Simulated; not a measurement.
**BaMn2As2 (I4/mmm): equation of state**

An exercise on one series of results from a longer session: the logs are not shown, and one member is left open.

Program: an electronic-structure code. Level of theory: DFT PBE, scalar-relativistic, plane waves, PAW. These are calculated values, not measurements.

Spin polarisation is switched off on purpose; where the compound carries moments, volume, stiffness and gap are then not the real material's.

**The structure to begin with**

Symmetry: I4/mmm, No. 139, tetragonal system. The conventional cell has a = 3.871 Å, b = 3.871 Å, c = 13.325 Å, α = 90.00°, β = 90.00°, γ = 90.00°. Around Ba (site symmetry 4/mmm) lie 8 As at 3.37 Å and 8 Mn at 3.85 Å and 4 Ba at 3.87 Å. Around Mn (site symmetry -4m2) lie 4 As at 2.37 Å. Around As (site symmetry 4mm) lie 4 Mn at 2.37 Å and 4 Ba at 3.37 Å.

Coordinates:

```xyz
5
Lattice="-1.9353 1.9353 6.6625 1.9353 -1.9353 6.6625 1.9353 1.9353 -6.6625" Properties=species:S:1:pos:R:3 pbc="T T T"
Ba    0.0000    0.0000    0.0000
Mn    0.0000    1.9353    3.3313
Mn    1.9353    0.0000    3.3313
As    0.0000    0.0000    8.6328
As    0.0000    0.0000    4.6922
```

An earlier run at PBE left this cell at 19.963 Å³/atom and 0.03 GPa (14×14×14 mesh).

Volume factors to run: 0.980, 1.020, 0.960, 1.040.

The first run:

The input, input.yaml:

```yaml
crystal:
  lattice:
    - [-1.9222933541, 1.9222933541, 6.6178041082]
    - [1.9222933541, -1.9222933541, 6.6178041082]
    - [1.9222933541, 1.9222933541, -6.6178041082]
  atoms:
    - { symbol: Ba, position: [0.0, 0.0, 0.0] }
    - { symbol: Mn, position: [0.75, 0.25, 0.5] }
    - { symbol: Mn, position: [0.25, 0.75, 0.5] }
    - { symbol: As, position: [0.6478623424, 0.6478623424, 0.0] }
    - { symbol: As, position: [0.3521376576, 0.3521376576, 0.0] }
basis:
  ecutwfc: 420
  ecutrho_ratio: 4
kpoints:
  mp_grid: { grid: [14, 14, 14] }
hamiltonian:
  xc: pbe
scf:
  occupations: { method: gaussian, width: 0.05 }
output:
  forces: true
  stress: true
  eigenvalues: true
relax:
  f_tol: 0.01
  max_steps: 40
  cell: { stress_tol: 0.1, fix: [volume] }
```

Launch:

```console
$ dft run input.yaml --threads 2 --pin off --max-ram 5120MiB --backend cpu --events-out ev --progress --plain --runs-dir out
```

Steps of the session up to this table: At 0.980 of the relaxed volume; Volume × 1.020; At 0.960 of the relaxed volume; Volume × 1.040.

One table of the session follows, with a row left open; its other results are not shown here.

It belongs to the step «The fit». 

```
volume (Å³/atom)  energy (meV/atom)  pressure (GPa)
          19.164               8.41            3.47
          19.563               2.09            1.69
          19.963               0.00            0.03
          20.362                  ?               ?
          20.761               6.91           -2.70
```

Q: Estimate the row for volume (Å³/atom) = 20.362 from the others.

Worked estimate for «energy (meV/atom)». A straight line through the neighbours (19.963, 0.00) and (20.761, 6.91) gives 0.00 + (6.91 − 0.00) × (20.362 − 19.963) / (20.761 − 19.963) = 3.45; a parabola fitted to 3 rows on both sides gives 1.61.

**Answer.** energy (meV/atom): 1.76; pressure (GPa): -1.42. In «energy (meV/atom)» the line misses by +1.69 and the parabola by -0.15.

Timing: 5 of the runs behind this (inputs of 5 atoms) needed 62 to 89 s of wall time each (median 72 s), on 2 threads of AMD EPYC 9R14 (Zen 4). The hosts were shared with other jobs. The program was a development build.
